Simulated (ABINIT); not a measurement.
# BaFeO3 (Pm-3m) in ABINIT: equation of state

Aim: energy against volume of BaFeO3 in PBEsol, for its equilibrium volume and stiffness.

Everything below comes from runs of ABINIT 10.8.3 (patched build). Logs are shortened: lines on timing, memory, paths and dates and some standing lists are left out, and cuts for length are marked. The log counts tension as positive stress, the text compression.

## 1. Starting point

It takes space group Pm-3m (No. 221, cubic). Conventional cell: a = 4.020 Å, b = 4.020 Å, c = 4.020 Å, α = 90.00°, β = 90.00°, γ = 90.00°. Around Ba (site symmetry m-3m) lie 12 O at 2.84 Å. Fe (site symmetry m-3m) has 6 O at 2.01 Å as nearest neighbours. Around O (site symmetry 4/mmm) lie 2 Fe at 2.01 Å.

## 2. Equation of state, PBEsol, collinear spin, ferromagnetic start

run.abi

```
ndtset 7
scalecart1 3*0.9795861087
scalecart2 3*0.9864848297
scalecart3 3*0.9932883884
scalecart4 3*1.0000000000
scalecart5 3*1.0066227096
scalecart6 3*1.0131594038
scalecart7 3*1.0196128224

pp_dirpath "./"
pseudos "Ba.GGA_PBE-JTH.xml, Fe.GGA_PBE-JTH.xml, O.GGA_PBE-JTH.xml"

acell 4.02 4.02 4.02 Angstrom
rprim
     1.0000000000     0.0000000000     0.0000000000
     0.0000000000     1.0000000000     0.0000000000
     0.0000000000     0.0000000000     1.0000000000
ntypat 3
znucl 56 26 8
natom 5
typat 1 2 3 3 3
xred
     0.0000000000     0.0000000000     0.0000000000
     0.5000000000     0.5000000000     0.5000000000
     0.5000000000     0.0000000000     0.5000000000
     0.0000000000     0.5000000000     0.5000000000
     0.5000000000     0.5000000000     0.0000000000

ecut 26.0
pawecutdg 48.0
pawxcdev 0

kptopt 1
ngkpt 7 7 7
nshiftk 1
shiftk 0.0 0.0 0.0

ixc -116133

nband 28
occopt 3
tsmear 0.00183747

nsppol 2
spinat
     0.0000000000     0.0000000000     0.0000000000
     0.0000000000     0.0000000000     3.0000000000
     0.0000000000     0.0000000000     0.0000000000
     0.0000000000     0.0000000000     0.0000000000
     0.0000000000     0.0000000000     0.0000000000

nstep 100
tolvrs 1.0e-9

iomode 3
prtwf 0
prtden 0
prteig 0
prtebands 0
enunit 2
```

Potentials or basis: JTH PAW PBE v2.0.

On the command line:

```
$ mpirun --bind-to none -np 4 abinit run.abi > log 2>&1
```

run.abo:

```text
.Version 10.8.3 of ABINIT
 DATASET    1 : space group Pm -3 m (#221); Bravais cP (primitive cubic)
================================================================================
 Values of the parameters that define the memory need for DATASET  1.
     intxc =       0    ionmov =       0      iscf =      17    lmnmax =      18
     lnmax =       6     mgfft =      36  mpssoang =       3    mqgrid =    3001
     natom =       5  nloc_mem =       2    nspden =       2   nspinor =       1
    nsppol =       2      nsym =      48    n1xccc =       1    ntypat =       3
    occopt =       3   xclevel =       2
       mpw =        2626          nfft =       46656          nkpt =          20
Pmy_natom=         2
 PAW method is used; the additional fine FFT grid is defined by:
   mgfftf=        48    nfftf =    110592
================================================================================
================================================================================
[... 77 lines left out ...]
================================================================================
 Values of the parameters that define the memory need for DATASET  7.
     intxc =       0    ionmov =       0      iscf =      17    lmnmax =      18
     lnmax =       6     mgfft =      36  mpssoang =       3    mqgrid =    3001
     natom =       5  nloc_mem =       2    nspden =       2   nspinor =       1
    nsppol =       2      nsym =      48    n1xccc =       1    ntypat =       3
    occopt =       3   xclevel =       2
       mpw =        2968          nfft =       46656          nkpt =          20
Pmy_natom=         2
 PAW method is used; the additional fine FFT grid is defined by:
   mgfftf=        50    nfftf =    125000
================================================================================
================================================================================

--------------------------------------------------------------------------------
------------- Echo of variables that govern the present computation ------------
--------------------------------------------------------------------------------
 -outvars: echo values of preprocessed input variables --------
            acell      7.5966990261E+00  7.5966990261E+00  7.5966990261E+00 Bohr
              amu      1.37327000E+02  5.58470000E+01  1.59994000E+01
             ecut      2.60000000E+01 Hartree
           enunit           2
              ixc     -116133
           jdtset        1    2    3    4    5    6    7
         kptrlatt        7    0    0      0    7    0      0    0    7
          kptrlen1     5.20913459E+01
          kptrlen2     5.24581984E+01
          kptrlen3     5.28199905E+01
          kptrlen4     5.31768932E+01
          kptrlen5     5.35290683E+01
          kptrlen6     5.38766694E+01
          kptrlen7     5.42198421E+01
            natom           5
            nband          28
           ndtset           7
            ngfft          36      36      36
          ngfftdg1         48      48      48
          ngfftdg2         48      48      48
          ngfftdg3         48      48      48
          ngfftdg4         48      48      48
          ngfftdg5         48      48      48
          ngfftdg6         50      50      50
          ngfftdg7         50      50      50
             nkpt          20
           nspden           2
           nsppol           2
            nstep         100
             nsym          48
           ntypat           3
           occopt           3
        pawecutdg      4.80000000E+01 Hartree
         pawxcdev           0
           prtden           0
        prtebands           0
           prteig           0
            prtwf           0
            rprim1     9.7958610870E-01  0.0000000000E+00  0.0000000000E+00
                       0.0000000000E+00  9.7958610870E-01  0.0000000000E+00
                       0.0000000000E+00  0.0000000000E+00  9.7958610870E-01
            rprim2     9.8648482970E-01  0.0000000000E+00  0.0000000000E+00
                       0.0000000000E+00  9.8648482970E-01  0.0000000000E+00
                       0.0000000000E+00  0.0000000000E+00  9.8648482970E-01
            rprim3     9.9328838840E-01  0.0000000000E+00  0.0000000000E+00
                       0.0000000000E+00  9.9328838840E-01  0.0000000000E+00
                       0.0000000000E+00  0.0000000000E+00  9.9328838840E-01
            rprim4     1.0000000000E+00  0.0000000000E+00  0.0000000000E+00
[... 30 lines left out ...]
                       1.9828345077E+00  1.9828345077E+00  0.0000000000E+00
           xangst3     0.0000000000E+00  0.0000000000E+00  0.0000000000E+00
                       1.9965096607E+00  1.9965096607E+00  1.9965096607E+00
                       1.9965096607E+00  0.0000000000E+00  1.9965096607E+00
                       0.0000000000E+00  1.9965096607E+00  1.9965096607E+00
                       1.9965096607E+00  1.9965096607E+00  0.0000000000E+00
           xangst4     0.0000000000E+00  0.0000000000E+00  0.0000000000E+00
                       2.0100000000E+00  2.0100000000E+00  2.0100000000E+00
[... 38 lines left out ...]
            xcart5     0.0000000000E+00  0.0000000000E+00  0.0000000000E+00
                       3.8235048789E+00  3.8235048789E+00  3.8235048789E+00
                       3.8235048789E+00  0.0000000000E+00  3.8235048789E+00
                       0.0000000000E+00  3.8235048789E+00  3.8235048789E+00
                       3.8235048789E+00  3.8235048789E+00  0.0000000000E+00
            xcart6     0.0000000000E+00  0.0000000000E+00  0.0000000000E+00
                       3.8483335281E+00  3.8483335281E+00  3.8483335281E+00
                       3.8483335281E+00  0.0000000000E+00  3.8483335281E+00
                       0.0000000000E+00  3.8483335281E+00  3.8483335281E+00
                       3.8483335281E+00  3.8483335281E+00  0.0000000000E+00
            xcart7     0.0000000000E+00  0.0000000000E+00  0.0000000000E+00
                       3.8728458675E+00  3.8728458675E+00  3.8728458675E+00
                       3.8728458675E+00  0.0000000000E+00  3.8728458675E+00
                       0.0000000000E+00  3.8728458675E+00  3.8728458675E+00
                       3.8728458675E+00  3.8728458675E+00  0.0000000000E+00
             xred      0.0000000000E+00  0.0000000000E+00  0.0000000000E+00
                       5.0000000000E-01  5.0000000000E-01  5.0000000000E-01
                       5.0000000000E-01  0.0000000000E+00  5.0000000000E-01
                       0.0000000000E+00  5.0000000000E-01  5.0000000000E-01
                       5.0000000000E-01  5.0000000000E-01  0.0000000000E+00
            znucl       56.00000   26.00000    8.00000

================================================================================

 chkinp: Checking input parameters for consistency, jdtset=   1.

 chkinp: Checking input parameters for consistency, jdtset=   2.
[... 36 lines left out ...]
 getcut: wavevector=  0.0000  0.0000  0.0000  ngfft=  48  48  48
         ecut(hartree)=     48.000   => boxcut(ratio)=   2.06818

--- Pseudopotential description ------------------------------------------------
- pspini: atom type   1  psp file is ./Ba.GGA_PBE-JTH.xml
 Pseudopotential format is: paw10
 basis_size (lnmax)=  6 (lmn_size= 18), orbitals=   0   0   1   1   2   2
 Spheres core radius: rc_sph= 2.31518568
 Shapefunction is SIN type: shapef(r)=[sin(pi*r/rshp)/(pi*r/rshp)]**2
 Radius for shape functions =  1.90897922
 Compensation charge density is not taken into account in XC energy/potential

- pspini: atom type   2  psp file is ./Fe.GGA_PBE-JTH.xml
 Pseudopotential format is: paw10
 basis_size (lnmax)=  6 (lmn_size= 18), orbitals=   0   0   1   1   2   2
 Spheres core radius: rc_sph= 2.11531574
 Shapefunction is SIN type: shapef(r)=[sin(pi*r/rshp)/(pi*r/rshp)]**2
 Radius for shape functions =  1.80687083
 Compensation charge density is not taken into account in XC energy/potential

- pspini: atom type   3  psp file is ./O.GGA_PBE-JTH.xml
 Pseudopotential format is: paw10
 basis_size (lnmax)=  4 (lmn_size=  8), orbitals=   0   0   1   1
 Spheres core radius: rc_sph= 1.41465230
 Shapefunction is SIN type: shapef(r)=[sin(pi*r/rshp)/(pi*r/rshp)]**2
 Radius for shape functions =  1.20231231
 Compensation charge density is not taken into account in XC energy/potential

   4.68785237E+03                                ecore*ucvol(ha*bohr**3)
--------------------------------------------------------------------------------

================================================================================

--- !BeginCycle
iteration_state: {dtset: 1, }
solver: {iscf: 17, nstep: 100, nline: 4, wfoptalg: 10, }
tolerances: {tolvrs: 1.00E-09, }
...
[... 1796 lines left out ...]
-Cartesian components of stress tensor (GPa)         [Pressure= -1.6873E+01 GPa]
- sigma(1 1)=  1.68732360E+01  sigma(3 2)=  0.00000000E+00
- sigma(2 2)=  1.68732360E+01  sigma(3 1)=  0.00000000E+00
- sigma(3 3)=  1.68732360E+01  sigma(2 1)=  0.00000000E+00

== END DATASET(S) ==============================================================
================================================================================

 -outvars: echo values of variables after computation  --------
            acell      7.5966990261E+00  7.5966990261E+00  7.5966990261E+00 Bohr
           etotal1    -1.9861452490E+02
           etotal2    -1.9861309422E+02
           etotal3    -1.9861086158E+02
           etotal4    -1.9860789479E+02
           etotal5    -1.9860430252E+02
           etotal6    -1.9860015540E+02
           etotal7    -1.9859547103E+02
            fcart1    -0.0000000000E+00 -0.0000000000E+00 -0.0000000000E+00
                      -0.0000000000E+00 -0.0000000000E+00 -0.0000000000E+00
                      -0.0000000000E+00 -0.0000000000E+00 -0.0000000000E+00
                      -0.0000000000E+00 -0.0000000000E+00 -0.0000000000E+00
                      -0.0000000000E+00 -0.0000000000E+00 -0.0000000000E+00
            fcart2    -0.0000000000E+00 -0.0000000000E+00 -0.0000000000E+00
                      -0.0000000000E+00 -0.0000000000E+00 -0.0000000000E+00
                      -0.0000000000E+00 -0.0000000000E+00 -0.0000000000E+00
                      -0.0000000000E+00 -0.0000000000E+00 -0.0000000000E+00
                      -0.0000000000E+00 -0.0000000000E+00 -0.0000000000E+00
[... 80 lines left out ...]
           xangst5     0.0000000000E+00  0.0000000000E+00  0.0000000000E+00
                       2.0233116463E+00  2.0233116463E+00  2.0233116463E+00
                       2.0233116463E+00  0.0000000000E+00  2.0233116463E+00
                       0.0000000000E+00  2.0233116463E+00  2.0233116463E+00
                       2.0233116463E+00  2.0233116463E+00  0.0000000000E+00
           xangst6     0.0000000000E+00  0.0000000000E+00  0.0000000000E+00
                       2.0364504016E+00  2.0364504016E+00  2.0364504016E+00
                       2.0364504016E+00  0.0000000000E+00  2.0364504016E+00
                       0.0000000000E+00  2.0364504016E+00  2.0364504016E+00
                       2.0364504016E+00  2.0364504016E+00  0.0000000000E+00
           xangst7     0.0000000000E+00  0.0000000000E+00  0.0000000000E+00
                       2.0494217730E+00  2.0494217730E+00  2.0494217730E+00
                       2.0494217730E+00  0.0000000000E+00  2.0494217730E+00
                       0.0000000000E+00  2.0494217730E+00  2.0494217730E+00
                       2.0494217730E+00  2.0494217730E+00  0.0000000000E+00
             xred      0.0000000000E+00  0.0000000000E+00  0.0000000000E+00
                       5.0000000000E-01  5.0000000000E-01  5.0000000000E-01
                       5.0000000000E-01  0.0000000000E+00  5.0000000000E-01
                       0.0000000000E+00  5.0000000000E-01  5.0000000000E-01
                       5.0000000000E-01  5.0000000000E-01  0.0000000000E+00
 Calculation completed.
```

Wall time 10 min (4 MPI ranks of Intel Xeon Platinum 8488C (Sapphire Rapids), shared host); peak memory 0.8 GiB.

Results:

| Property | Result |
| --- | --- |
| Equilibrium volume | 11.94 Å³/atom (rough: see the caveat) |
| Bulk modulus | 157 GPa (rough) |

Energy against volume, from the lowest point:
```
volume (Å³/atom)  energy (meV/atom)
          12.213               0.00
          12.473               7.79
          12.733              19.94
          12.993              36.08
          13.253              55.63
          13.513              78.20
          13.773             103.70
```

Caveat: this set's barium file shifts pressures by 1.5 GPa and gaps by 0.1 eV against other sets; pressures at fixed basis lie under the slope of the energies; the minimum lies near or beyond the end of the volumes run; the PAW data sets were made with another functional, which shifts forces and pressure a little.
